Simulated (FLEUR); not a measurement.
Here is a FLEUR MaX-R8.1 (later development tree) calculation.

The input inp.xml:

```xml
<?xml version="1.0" encoding="UTF-8" standalone="no"?>
<fleurInput fleurInputVersion="0.39">
   <comment>
      TiRh                                                                                                
   </comment>
   <calculationSetup>
      <cutoffs Kmax="4.92" Gmax="15.3" GmaxXC="15.3" numbands="0"/>
      <scfLoop itmax="60" minDistance="0.00001" maxIterBroyd="15" imix="Anderson" alpha="0.05" precondParam="0.0" spinf="2.0" sdNocoIR="T"/>
      <coreElectrons ctail="T" frcor="F" kcrel="0" coretail_lmax="0"/>
      <xcFunctional name="PBEs" relativisticCorrections="F"/>
      <magnetism jspins="1"/>
      <soc l_soc="F" theta="0.0" phi="0.0" spav="F"/>
      <expertModes spex="0" secvar="F"/>
      <geometryOptimization l_f="F" forcealpha="1.0" forcemix="BFGS" epsdisp="0.00001" epsforce="0.00001"/>
      <ldaU l_linMix="F" mixParam="0.05" spinf="1.0"/>
   </calculationSetup>
   <cell>
      <bzIntegration valenceElectrons="29.0" mode="hist" fermiSmearingEnergy="0.00183747">
         <kPointListSelection listName="default-1"/>
         <!-- k-points included here -->
         <xi:include xmlns:xi="http://www.w3.org/2001/XInclude" href="kpts.xml"> </xi:include>
      </bzIntegration>
      <!-- symmetry operations included here -->
      <xi:include xmlns:xi="http://www.w3.org/2001/XInclude" href="sym.xml"> </xi:include>
      <bulkLattice scale="1.0">
         <bravaisMatrix>
            <row-1>    5.4516374131792826     0.0000000000000000     0.0000000000000000</row-1>
            <row-2>    0.0000000000000000     5.4516374131792826     0.0000000000000000</row-2>
            <row-3>    0.0000000000000000     0.0000000000000000     6.1121102188748022</row-3>
         </bravaisMatrix>
      </bulkLattice>
   </cell>
   <atomSpecies>
      <species name="Rhodium (Rh)" element="Rh" atomicNumber="45">
         <mtSphere radius="2.34" gridPoints="813" logIncrement="0.016"/>
         <atomicCutoffs lmax="10" lnonsphr="10"/>
         <electronConfig flipSpins="F">
            <coreConfig>(1s1/2) (2s1/2) (2p1/2) (2p3/2) (3s1/2) (3p1/2) (3p3/2) (3d3/2) (3d5/2)</coreConfig>
            <valenceConfig>(4s1/2) (4p1/2) (4p3/2) (5s1/2) (4d3/2) (4d5/2)</valenceConfig>
            <stateOccupation state="(5s1/2)" spinUp="0.500000" spinDown="0.500000"/>
            <stateOccupation state="(4d3/2)" spinUp="1.600000" spinDown="1.600000"/>
            <stateOccupation state="(4d5/2)" spinUp="2.400000" spinDown="2.400000"/>
         </electronConfig>
         <energyParameters s="5" p="5" d="4" f="4"/>
         <lo type="SCLO" l="0" n="4" eDeriv="0"/>
         <lo type="SCLO" l="1" n="4" eDeriv="0"/>
         <lo type="SCLO" l="1" n="4" eDeriv="1"/>
         <lo type="SCLO" l="2" n="4" eDeriv="2"/>
         <lo type="SCLO" l="3" n="4" eDeriv="2"/>
      </species>
      <species name="Titanium (Ti)" element="Ti" atomicNumber="22">
         <mtSphere radius="1.99" gridPoints="691" logIncrement="0.017"/>
         <atomicCutoffs lmax="8" lnonsphr="8"/>
         <electronConfig flipSpins="F">
            <coreConfig>(1s1/2) (2s1/2) (2p1/2) (2p3/2)</coreConfig>
            <valenceConfig>(3s1/2) (3p1/2) (3p3/2) (4s1/2) (3d3/2) (3d5/2)</valenceConfig>
            <stateOccupation state="(3d3/2)" spinUp="0.400000" spinDown="0.400000"/>
            <stateOccupation state="(3d5/2)" spinUp="0.600000" spinDown="0.600000"/>
         </electronConfig>
         <energyParameters s="4" p="4" d="3" f="4"/>
         <lo type="SCLO" l="0" n="3" eDeriv="0"/>
         <lo type="SCLO" l="1" n="3" eDeriv="0"/>
         <lo type="SCLO" l="1" n="3" eDeriv="1"/>
         <lo type="SCLO" l="2" n="3" eDeriv="2"/>
         <lo type="SCLO" l="3" n="4" eDeriv="2"/>
      </species>
   </atomSpecies>
   <atomGroups>
      <atomGroup species="Rhodium (Rh)">
         <relPos label="                   1">.0000000000 .0000000000 .0000000000</relPos>
         <force calculate="T" relaxXYZ="TTT"/>
      </atomGroup>
      <atomGroup species="Titanium (Ti)">
         <relPos label="                   2">1.000/2.000 1.000/2.000 1.000/2.000</relPos>
         <force calculate="T" relaxXYZ="TTT"/>
      </atomGroup>
   </atomGroups>
   <output dos="F" band="F" slice="F">
      <checks vchk="F" cdinf="F"/>
      <bandDOS minEnergy="-.5*Htr" maxEnergy="0.5*Htr" sigma="0.015" storeEVData="T"/>
      <vacuumDOS vacdos="F" integ="F" star="F" nstars="0" locx1="0.0" locy1="0.0" locx2="0.0" locy2="0.0" nstm="0" tworkf="0.0"/>
      <unfoldingBand unfoldBand="F" supercellX="1" supercellY="1" supercellZ="1"/>
      <plotting iplot="0" polar="F">
         <plot TwoD="T" vec1="  1.0  0.0  0.0" vec2="  0.0  1.0  0.0" vec3="  0.0  0.0  1.0" zero="  0.0  0.0  0.0" file="plot"/>
      </plotting>
      <chargeDensitySlicing numkpt="0" minEigenval="0.0" maxEigenval="0.0" nnne="0" pallst="F"/>
      <specialOutput eonly="F"/>
      <moessbauerParams electricFieldGradient="T" isomerShift="T" coreHyperfine="T" valenceHyperfine="T"/>
      <magneticCircularDichroism mcd="F" energyLo="-10.0" energyUp="0.0"/>
   </output>
  <!-- We include the file relax.xml here to enable relaxations (see documentation) -->
  <xi:include xmlns:xi="http://www.w3.org/2001/XInclude" href="relax.xml"> <xi:fallback/> </xi:include>
</fleurInput>
```

crystal.txt

```
TiRh
&input cartesian=F /
2.8848822812  0.0000000000  0.0000000000
0.0000000000  2.8848822812  0.0000000000
0.0000000000  0.0000000000  3.2343894384
1.8897261246
1.0 1.0 1.0

2
45 0.0000000000  0.0000000000  0.0000000000
22 0.5000000000  0.5000000000  0.5000000000

&kpt div1=9 div2=9 div3=8 gamma=T /
```

Potentials or basis: all-electron, FLAPW.

Launch:

```bash
$ inpgen -f crystal.txt -profile fastHighL
$ # inp.xml edited to the form shown
$ fleur_MPI
```

Estimate the band gap on the k mesh.

none (metal or under the smearing width).

Core levels (eV from the Fermi level):
```
atom                                                                                                                             levels
1 Rh  1s1/2 -23009.8, 2s1/2 -3332.7, 2p1/2 -3085.9, 2p3/2 -2941.4, 3s1/2 -592.7, 3p1/2 -496.1, 3p3/2 -471.3, 3d3/2 -300.1, 3d5/2 -295.2
2 Ti                                                                            1s1/2 -4856.5, 2s1/2 -530.8, 2p1/2 -442.3, 2p3/2 -436.5
```

Timing: the PBEsol single point behind this (2 atoms in its input) needed 1.8 min of wall time on one thread of Arm Neoverse V1. Launch command: `inpgen -f crystal.txt -profile fastHighL; fleur_MPI`. The host was shared with other jobs.
